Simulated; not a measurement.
TaCuN2:

```
Ta Cu N
1.0
     1.56800    0.90529    5.81267
    -1.56800    0.90529    5.81267
     0.00000   -1.81057    5.81267
Ta Cu N
1 1 2
Direct
  0.50000 0.50000 0.50000
  0.00000 0.00000 0.00000
  0.88100 0.88100 0.88100
  0.11900 0.11900 0.11900
```

Base run:

- Program: an electronic-structure code
- Functional: LDA
- Potentials or basis: all-electron LAPW, scalar-relativistic
- Cutoff: 415 eV (chosen from the basis error)
- Basis error allowed: 0.002 eV/atom
- k mesh: 10 × 10 × 10
- Occupations: fermi-dirac, width 0.05 eV
- Spin: no spin polarisation

Its results: band gap on the k mesh 0.92 eV, indirect (least direct gap 1.37 eV); pressure 12.3 GPa; largest force 6.284 eV/Å.

**Question.** The run is repeated on the same cell with these changes: functional from LDA to PBEsol. What comes out?

**Answer.** Band gap on the k mesh 0.94 eV, indirect (least direct gap 1.38 eV); pressure 17.3 GPa; largest force 6.382 eV/Å.

PBEsol binds less tightly than LDA, so the same cell stands under more pressure.

Caveats: spin-orbit coupling is left out, which moves the levels of the heavy elements; forces of over 1 eV/Å show positions far from the minimum, so gaps and moduli don't describe the material at rest.

A k mesh can miss the band edges.

Wall times with 4 atoms in the input: PBEsol band structure, 35 s; LDA band structure, 44 s. They ran on 2 threads of Intel Xeon 6975P-C (Granite Rapids). Launch command: `dft run input.yaml --threads 2 --pin off --max-ram 6144MiB --backend cpu --events-out ev --progress --plain --runs-dir out`. This isn't a like-for-like benchmark. The hosts were shared with other jobs. The program was a development build.
